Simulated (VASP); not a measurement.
The system is NbRu.

```
CELL_PARAMETERS angstrom
3.00000 0.00000 0.00000
0.00000 3.00000 0.00000
0.00000 0.00000 3.38000
ATOMIC_POSITIONS crystal
Ru 0.50000 0.50000 0.50000
Nb 0.00000 0.00000 0.00000
```

| Property | Result |
| --- | --- |
| Program | VASP 6.6.1 |
| Task | relaxation of cell and atoms |
| Functional | PBE |
| Potentials or basis | VASP PAW PBE potentials, release 64 (Ru_sv_GW, Nb_sv_GW) |
| Cutoff | 600 eV |
| k mesh | 9 × 9 × 8 |
| Occupations | fermi-dirac, width 0.05 eV |
| Spin | no spin polarisation |

At the start: pressure 12.2 GPa; volume 15.21 Å³/atom.

Task: How do energy, volume and symmetry change on relaxing?

Result: Over 10 steps the energy falls by 27.6 meV/atom and the volume is 15.92 Å³/atom (+4.7 %); space group P4/mmm (No. 123, to 0.05 Å).

The path:
| step | energy change (eV) | largest force (eV/Å) | pressure (GPa) | volume (Å³) |
| --- | --- | --- | --- | --- |
| 1 | 0.0000 | 0.0000 | 12.24 | 30.42 |
| 2 | 0.2526 | 0.0000 | -22.29 | 35.83 |
| 3 | -0.0532 | 0.0000 | -0.59 | 31.92 |
| 4 | -0.0533 | 0.0000 | -0.08 | 31.86 |
| 5 | -0.0549 | 0.0000 | -0.09 | 31.86 |
| 6 | -0.0552 | 0.0000 | -0.06 | 31.86 |
| 7 | -0.0552 | 0.0000 | -0.09 | 31.86 |
| 8 | -0.0552 | 0.0000 | -0.07 | 31.86 |
| 9 | -0.0552 | 0.0000 | 0.14 | 31.83 |
| 10 | -0.0552 | 0.0000 | -0.01 | 31.85 |

Final structure:
```yaml
crystal:
  lattice:
    - [3.06271, 0.00000, 0.00000]
    - [0.00000, 3.06271, 0.00000]
    - [0.00000, 0.00000, 3.39505]
  atoms:
    - { symbol: Ru, position: [0.50000, 0.50000, 0.50000] }
    - { symbol: Nb, position: [0.00000, 0.00000, 0.00000] }
```

Run time: the PBE cell relaxation behind this (2 atoms in its input) needed 2.8 min (wall time) on one MPI rank of AMD EPYC 9R45 (Zen 5). The command was `mpirun -np 1 vasp_std > vasp.out`. The host was shared with other jobs.
